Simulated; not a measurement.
# ZnS with phosphorus replacing S: what each run costs

ZnS with phosphorus replacing S, cell charge -1. Cell: 60 atoms, space group P31m, a = 6.594 Å, b = 6.594 Å, c = 31.142 Å, α = 90.00°, β = 90.00°, γ = 120.00°.

All runs are DFT with the program on 4 threads of Arm Neoverse V1 (aarch64; 8 cores open to the job, memory cap 8.0 GiB, no GPU), a shared host.

(1) Rank the runs by wall time, shortest first.
A. relaxation of the ions, PBE, 420 eV, 3×3×1 k-points, smearing 0.01 eV
B. single point at relaxed positions, r2SCAN, 500 eV, 3×3×1 k-points, smearing 0.01 eV
C. single point, PBE, 420 eV, 3×3×1 k-points, smearing 0.01 eV

Results:

(1) C (1.9 min, 4.6 GiB), B (2.9 min, 6.2 GiB), A (5.4 min, 5.8 GiB).
